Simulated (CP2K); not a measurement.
The system is PbO (Litharge).

```
CELL_PARAMETERS angstrom
3.99000 0.00000 0.00000
0.00000 3.99000 0.00000
0.00000 0.00000 5.01000
ATOMIC_POSITIONS crystal
Pb 0.50000 0.00000 0.76000
Pb 0.00000 0.50000 0.24000
O 0.50000 0.50000 0.00000
O 0.00000 0.00000 0.00000
```

Base run:

| Property | Result |
| --- | --- |
| Program | CP2K 2026.2 |
| Functional | HLE16 |
| Potentials or basis | POTENTIAL_UZH Pb GTH-PBE-q4, O GTH-PBE-q6; TZVP-MOLOPT-PBE-GTH basis |
| Density cutoff | 11565 eV |
| k mesh | 7 × 7 × 6 |
| Occupations | fermi-dirac, width 0.05 eV |
| Spin | no spin polarisation |

Its results: band gap on the k mesh 1.89 eV, indirect (least direct gap 3.00 eV); pressure -5.6 GPa; largest force 1.837 eV/Å.

Problem. The run is repeated on the same cell with these changes: functional from HLE16 to revPBE. What comes out?

Solution. Band gap on the k mesh 1.23 eV, indirect (least direct gap 2.24 eV); pressure 5.7 GPa; largest force 0.240 eV/Å.

Caveats: the potentials were made for another functional, which shifts forces and pressure; spin-orbit coupling is left out, which as a rule narrows the gap of such compounds by several tenths of an eV; the mesh misses the band edges, which the band path finds closer together; the basis of atomic orbitals isn't converged, which shifts pressures, moduli and gaps; the potentials were made for a functional far from this one (some runs).

Wall times with 4 atoms in the input: revPBE band structure, 13 s; HLE16 band structure, 16 s. They ran on one thread of AMD EPYC 9R45 (Zen 5). Launch command: `OMP_NUM_THREADS=1 cp2k.psmp -i pbo_bands.inp -o pbo_bands.out`. This isn't a like-for-like benchmark. The hosts were shared with other jobs, which can slow a run.
